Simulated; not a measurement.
Al2O3:

```xyz
10
Lattice="2.3988 1.3849 4.4627 -2.3988 1.3849 4.4627 0.0000 -2.7699 4.4627" Properties=species:S:1:pos:R:3 pbc="T T T"
Al    0.0000    0.0000    9.2806
Al    0.0000    0.0000    4.1075
Al    0.0000    0.0000    6.6941
Al    0.0000    0.0000    0.0000
O    -0.6910   -1.2973    5.4640
O    -1.4690   -0.0502    7.9241
O     0.7780   -1.2471    7.9241
O    -0.7780    1.2471    5.4640
O     1.4690    0.0502    5.4640
O     0.6910    1.2973    7.9241
```

Measurements of this composition are mostly on another form, of space group No. 167.

| Quantity | Value |
| --- | --- |
| Program | unnamed code |
| Task | relaxation of cell and atoms |
| Functional | revPBE |
| Dispersion | D4 |
| Potentials or basis | built-in PAW |
| Cutoff | 420 eV (not typed: the program's choice for these potentials) |
| k mesh | 5 × 5 × 5 |
| Occupations | fermi-dirac, width 0.05 eV |
| Spin | no spin polarisation |

At the start: volume 8.90 Å³/atom.

Q: Where does the relaxation end?

A: It ends after 7 steps and the volume is 8.93 Å³/atom (+0.4 %); space group R-3 (No. 148, to 0.05 Å).

Step by step:
| step | energy change (eV) | largest force (eV/Å) | volume (Å³) |
| --- | --- | --- | --- |
| 1 | 0.0000 | 0.3364 | 88.96 |
| 2 | -0.0136 | 0.1689 | 89.00 |
| 3 | -0.0166 | 0.1426 | 89.27 |
| 4 | -0.0191 | 0.0435 | 89.10 |
| 5 | -0.0187 | 0.0047 | 89.30 |
| 6 | -0.0188 | 0.0004 | 89.28 |
| 7 | -0.0205 | 0.0004 | 89.28 |

Final structure:
```yaml
crystal:
  lattice:
    - [2.40504, 1.38855, 4.45556]
    - [-2.40504, 1.38855, 4.45556]
    - [0.00000, -2.77711, 4.45556]
  atoms:
    - { symbol: Al, position: [0.69448, 0.69448, 0.69448] }
    - { symbol: Al, position: [0.30552, 0.30552, 0.30552] }
    - { symbol: Al, position: [0.50000, 0.50000, 0.50000] }
    - { symbol: Al, position: [0.00000, 0.00000, 0.00000] }
    - { symbol: O, position: [0.10775, 0.39636, 0.72345] }
    - { symbol: O, position: [0.27655, 0.89225, 0.60364] }
    - { symbol: O, position: [0.60364, 0.27655, 0.89225] }
    - { symbol: O, position: [0.39636, 0.72345, 0.10775] }
    - { symbol: O, position: [0.72345, 0.10775, 0.39636] }
    - { symbol: O, position: [0.89225, 0.60364, 0.27655] }
```

Caveat: the plane-wave basis is chosen anew once the cell has moved, so the energies of steps on either side of that aren't comparable; the pressure holds a Pulay correction of +0.8 GPa for the finite cutoff; the PAW data sets come from PBE, with cores solved anew for the run's functional, which leaves a small shift of forces and pressure.

Timing: a run of the revPBE+D4 cell relaxation behind this (10 atoms in its input) took 16 s of wall time on 4 threads of AMD EPYC 7R43 (Zen 3), with a peak memory of 0.43 GiB. The command was `dft run input.yaml --threads 4 --pin off --max-ram 11264MiB --backend cpu --events-out ev --progress --plain --runs-dir out`. The host was shared, so the time is rough. The program was a development build.
